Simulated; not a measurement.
## SrIrO3 under changes of volume

One of the cells (12.781 Å³/atom); the others are scaled copies at fixed shape and fractional positions:

```
Ir Sr O
1.0
     3.99805    0.00000    0.00000
     0.00000    3.99805    0.00000
     0.00000    0.00000    3.99805
Ir Sr O
1 1 3
Direct
  0.50000 0.50000 0.50000
  0.00000 0.00000 0.00000
  0.00000 0.50000 0.50000
  0.50000 0.00000 0.50000
  0.50000 0.50000 0.00000
```

Measurements of this composition are mostly on another form, of space group No. 62.

| Property | Result |
| --- | --- |
| Program | unnamed code |
| Functional | PBE |
| Potentials or basis | built-in PAW |
| Cutoff | 420 eV (not typed: the program's choice for these potentials) |
| k mesh | 7 × 7 × 7 |
| Occupations | fermi-dirac, width 0.05 eV |
| Spin | no spin polarisation |

| volume (Å³/atom) | energy over the lowest point (meV/atom) | pressure (GPa) |
| --- | --- | --- |
| 12.014 | ? | ? |
| 12.270 | 8.70 | 6.8 |
| 12.526 | 1.23 | 2.7 |
| 12.781 | 0.00 | -0.9 |
| 13.037 | 4.32 | -4.1 |
| 13.293 | 13.59 | -6.9 |
| 13.548 | 26.97 | -9.4 |

Q: What does the run at 12.014 Å³/atom give?

A: Energy over the lowest point 23.02 meV/atom; pressure 11.4 GPa.

Worked out: A Birch-Murnaghan fit of order 3 (a polynomial in V^(-2/3)) to the other rows has its minimum at 12.70 Å³/atom with B0 = V·E''(V) = 179 GPa and B' = 5.4. It gives 23.39 meV/atom at 12.014 Å³/atom, against the run's 23.02, and -dE/dV = 11.6 GPa, against 11.4.

Energies are extrapolated to zero smearing.

Caveats: an odd number of electrons without spin polarisation forces a metal; a magnetic or distorted state may lie lower.

Timing: 7 timed runs behind this (PBE single point; inputs of 5 atoms) took 1.2 to 1.4 s of wall time each (median 1.3 s), on 2 threads of Arm Neoverse V1. Launch command: `dft run input.yaml --threads 2 --pin off --max-ram 5120MiB --backend cpu --events-out ev --progress --plain --runs-dir out`. The hosts were shared with other jobs. The program was a development build.
